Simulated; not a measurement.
Crystal: ScSi.

```
Sc Si
1.0
     1.99696   -4.95349    0.00000
     1.99696    4.95349    0.00000
     0.00000    0.00000    3.66745
Sc Si
2 2
Direct
  0.86079 0.13921 0.25000
  0.13921 0.86079 0.75000
  0.58056 0.41944 0.25000
  0.41944 0.58056 0.75000
```

The cell is a database's computed one.

A run of the program on this cell left the log below. Logs are shortened: lines on timing, memory, paths and dates and some standing lists are left out, and cuts for length are marked.

```text
Warning: RAYON_NUM_THREADS=2 ignored (pool sized by the plan → 2); use --threads N
Engine: dft, x86_64-unknown-linux-gnu
Pseudopotentials: kind: paw
Pseudopotential: Sc, paw, valence charge 11, recommended cutoff 420 eV (normal), Sc.paw
Pseudopotential: Si, paw, valence charge 4, recommended cutoff 420 eV (normal), Si.paw
Functional definition: PBE
  parameter kappa = 0.804
  parameter beta = 0.06672455060314922
  exchange = pbe_x(kappa = kappa, mu = beta*pi^2/3)
  correlation = pbe_c(beta = beta)
Crystal: 4 atoms, lattice volume = 72.556 Å³
Basis set: ecut = 420 eV, 1411 PW (Γ), exchange–correlation on 72×72×50 points (8 copies of the dense FFT grid, shifted against one another)
Bands: 19, of which v1, the nominal top of the filled ones, is band 15 counted from 1 (14 counted from 0)
Symmetry: 8 space group operations
Space group: Cmcm (ITA 63), of the structure as read, at distance tolerance 4.2e-5 Å
k-points: 64 of 343
Non-local potential: Sc, projectors of the file, l = 0: 3, l = 1: 2, l = 2: 3, l = 3: 1
Non-local potential: Si, projectors of the file, l = 0: 2, l = 1: 2, l = 2: 2
PAW form: soft (Blöchl's): semilocal exchange-correlation on the pseudo side does not see the compensation charge
PAW one-centre angular grid: Sc, 590 points (default); XC on 64 Gauss nodes
PAW one-centre angular grid: Si, 110 points (default); XC on 64 Gauss nodes
Initial density: superposition of atomic densities (neutral atoms: chi_scale 0, normalization atom), corrected by the library's trained network
Initial wavefunctions: pseudopotential atomic-orbital guess
Functional: x = pbe(κ = 0.804, μ = 0.2195149727645171), c = pbe(β = 0.06672455060314922)
SCF iter   1: F=—  HF=-5546.595537 eV  |F-HF|=—  |Δ(HF+E_count)|=         —  Δρ=2.18e-3  dr2=2.25e-3  ethr=1.77e-3  ⟨swp⟩=5.5  Hψ=6246  notcnv=0
preconditioner: auto → Kerker (q_TF=auto, 2.355 Å⁻¹)  [metal: Δε(μ)=0.017 eV  Ē_g=5.500 eV  σ=0.050 eV  W_gap=0.09  n_scr=12 (ndim 8)  ℏωp=16.3 eV  f_vac=0.000  D(μ)=2.73/eV (n_scr^D=26)]
SCF iter   2: F=—  HF=-5546.595255 eV  |F-HF|=—  |Δ(HF+E_count)|=   2.82e-4  Δρ=1.27e-3  dr2=8.85e-4  ethr=7.51e-6  ⟨swp⟩=1.8  Hψ=1865  notcnv=0
SCF iter   3: F=—  HF=-5546.595406 eV  |F-HF|=—  |Δ(HF+E_count)|=   1.51e-4  Δρ=2.14e-4  dr2=4.02e-5  ethr=2.95e-6  ⟨swp⟩=2.8  Hψ=1724  notcnv=0
SCF iter   4: F=—  HF=-5546.595393 eV  |F-HF|=—  |Δ(HF+E_count)|=   1.32e-5  Δρ=6.36e-5  dr2=3.11e-6  ethr=1.34e-7  ⟨swp⟩=2.7  Hψ=1737  notcnv=0
iter 5 did not close the SCF: its close was put off for the readings that it lacked (scf_convergence_deferred on its scf_iter line)
SCF iter   5: F=-5546.595393 eV  HF=-5546.595393 eV  |F-HF|=1.27e-8  |Δ(HF+E_count)|=   1.39e-7  Δρ=1.07e-5  dr2=7.19e-8  ethr=1.04e-8  ⟨swp⟩=2.0  Hψ=1639  notcnv=0
SCF iter   6: F=-5546.595393 eV  HF=-5546.595393 eV  |F-HF|=1.28e-9  |Δ(HF+E_count)|=   7.04e-9  Δρ=3.24e-6  dr2=7.04e-9  ethr=2.40e-10  ⟨swp⟩=2.2  Hψ=4557  notcnv=0
SCF 1 converged in 6 iterations: F = -5546.595393 eV  dr2 = 7.04e-9
  greatest PAW one-centre occupation: 0.998 electrons in one spin orbital (limit 2), on the Sc atom at site 1 (counted from 0), in its partial waves of l = 0
SCF converged after 6 iterations
Free energy (F): -5546.595393 eV
Harris-Foulkes:  -5546.595393 eV  (|F-HF|=1.28e-9)
Internal energy: -5546.573499 eV  (E = F + TS)
E sigma→0 (E₀):  -5546.584446 eV
Entropy (-TS):   -0.021894 eV (-5.474 meV/atom)
Fermi energy:    10.431846 eV
--- Per-component energies (eV) ---
  E_band       = -273.428839
  E_kinetic    = 607.838407
  E_local      = -1726.309442  (includes V_loc(G=0)·N_el)
  E_nonlocal   = 216.387331
  E_hartree    = 611.140229
  E_xc         = -322.592253
  E_vxc        = -356.616757  (∫ρ·V_xc dr)
  E_paw        = -2936.439799  (= ΣΔE_a)
  E_vpaw       = -237.006617  (= ΣTr[D̂ρ^β])
  E_aug_tail   = 0.000034  (compensation charges beyond the density's cutoff)
  E_ewald      = -1996.598007
  E_smearing   = -0.021894  (= −TS)
  E_closure    = 0.000000  (closes the sum)
  Σ components = -5546.595393   (vs F -5546.595393, Δ=0.00e0)
--- Forces (eV/Å), atoms counted from 1 ---
  atom   1  Sc     0.00000000    -0.00900364     0.00000000
  atom   2  Sc    -0.00000000     0.00900364    -0.00000000
  atom   3  Si     0.00000000    -0.08186559     0.00000000
  atom   4  Si    -0.00000000     0.08186559    -0.00000000
  max |Σ_I F_I| component: 0.00e0 eV/Å
--- Stress (GPa, compression-positive) ---
       -0.187541      -0.000000      -0.000000
       -0.000000       0.137710       0.000000
       -0.000000       0.000000       0.466135
  P = ⅓ Tr σ = 0.1388 GPa (1.388 kbar)
--- Band table (eV; the first three rows and the last of 64) ---
  k-point 0: bands = ["-38.8085", "-38.7728", "-17.5631", "-17.4802", "-17.4457", "-17.4386", "-17.3555", "-17.3450", "-0.5397", "4.4982", "7.1907", "8.1726", "8.8315", "9.2707", "10.4689", "11.1011", "11.8177", "12.3136", "12.3344"]
  k-point 1: bands = ["-38.8059", "-38.7736", "-17.5516", "-17.4768", "-17.4487", "-17.4458", "-17.3645", "-17.3644", "-0.3152", "4.5514", "7.3321", "7.3508", "8.1889", "10.3269", "10.3524", "10.4095", "11.6587", "12.3591", "12.7526"]
  k-point 2: bands = ["-38.7989", "-38.7766", "-17.5203", "-17.4689", "-17.4683", "-17.4468", "-17.4104", "-17.3900", "0.3441", "4.1228", "6.4134", "7.7563", "8.2583", "9.5092", "9.6449", "10.3511", "12.1223", "12.5631", "12.8620"]
  k-point 63: bands = ["-38.7869", "-38.7851", "-17.5582", "-17.5479", "-17.4642", "-17.4455", "-17.3716", "-17.3619", "1.7207", "3.0283", "5.6176", "6.8105", "8.7898", "9.2083", "10.0438", "10.5740", "11.5881", "12.1950", "12.4862"]
```

Question: Write the input and the command behind it.

Answer: Single point with PBE, no spin polarisation. The files as run (others can give the same):

input.yaml
```yaml
crystal:
  lattice:
    - [1.9969585645, -4.9534918553, 0.0]
    - [1.9969585645, 4.9534918553, 0.0]
    - [0.0, 0.0, 3.66744889]
  atoms:
    - { symbol: Sc, position: [0.86079297, 0.13920703, 0.25] }
    - { symbol: Sc, position: [0.13920703, 0.86079297, 0.75] }
    - { symbol: Si, position: [0.58056394, 0.41943606, 0.25] }
    - { symbol: Si, position: [0.41943606, 0.58056394, 0.75] }
hamiltonian:
  xc: pbe
  pseudopotentials: { kind: paw }
kpoints:
  mp_grid: { grid: [7, 7, 7] }
scf:
  occupations: { method: fermi_dirac, width: 0.05 }
output:
  forces: true
  stress: true
  eigenvalues: true
```

Potentials or basis: built-in PAW.
Command:
```sh
$ dft run input.yaml --threads 2 --pin off --max-ram 5120MiB --backend cpu --events-out ev --progress --plain --runs-dir out
```

The PBE single point behind this (4 atoms in its input) took 4.9 s of wall time on 2 threads of Intel Xeon at 2.7 GHz, with a peak memory of 0.41 GiB. The host was shared with other jobs. The program was a development build.
